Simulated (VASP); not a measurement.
Crystal: InAs.

```
In As
1.0
     4.31140    0.00000    0.00000
    -2.15570    3.73378    0.00000
     0.00000    0.00000    7.08879
In As
2 2
Direct
  0.66667 0.33333 0.50059
  0.33333 0.66667 0.00059
  0.66667 0.33333 0.87491
  0.33333 0.66667 0.37491
```

Measurements of this composition are mostly on another form, of space group No. 216.

| Item | Value |
| --- | --- |
| Program | VASP 6.6.1 |
| Task | relaxation of cell and atoms |
| Functional | LDA |
| Potentials or basis | VASP PAW LDA potentials, release 64 (In_d, As) |
| Cutoff | 600 eV |
| k mesh | 9 × 9 × 5 |
| Occupations | gaussian, width 0.03 eV |
| Spin | no spin polarisation |

At the start: pressure -2.2 GPa; volume 28.53 Å³/atom.

Where does the relaxation end?

Over 3 steps the energy falls by 7.8 meV/atom and the volume is 27.42 Å³/atom (-3.9 %); space group P6_3mc (No. 186, to 0.05 Å).

The path:
| step | energy change (eV) | largest force (eV/Å) | pressure (GPa) | volume (Å³) |
| --- | --- | --- | --- | --- |
| 1 | 0.0000 | 0.0050 | -2.18 | 114.11 |
| 2 | -0.0249 | 0.0121 | 1.04 | 107.83 |
| 3 | -0.0310 | 0.0065 | 0.00 | 109.69 |

Final structure:
```
In As
1.0
     4.25521    0.00000    0.00000
    -2.12761    3.68512    0.00000
     0.00000    0.00000    6.99538
In As
2 2
Direct
  0.66667 0.33333 0.50056
  0.33333 0.66667 0.00056
  0.66667 0.33333 0.87494
  0.33333 0.66667 0.37494
```

Time and hardware: the LDA cell relaxation behind this (4 atoms in its input) took 7.8 min of wall time on one MPI rank of AMD EPYC 7R43 (Zen 3). The command was `mpirun -np 1 vasp_std > vasp.out`. The host was shared with other jobs, which can slow a run.
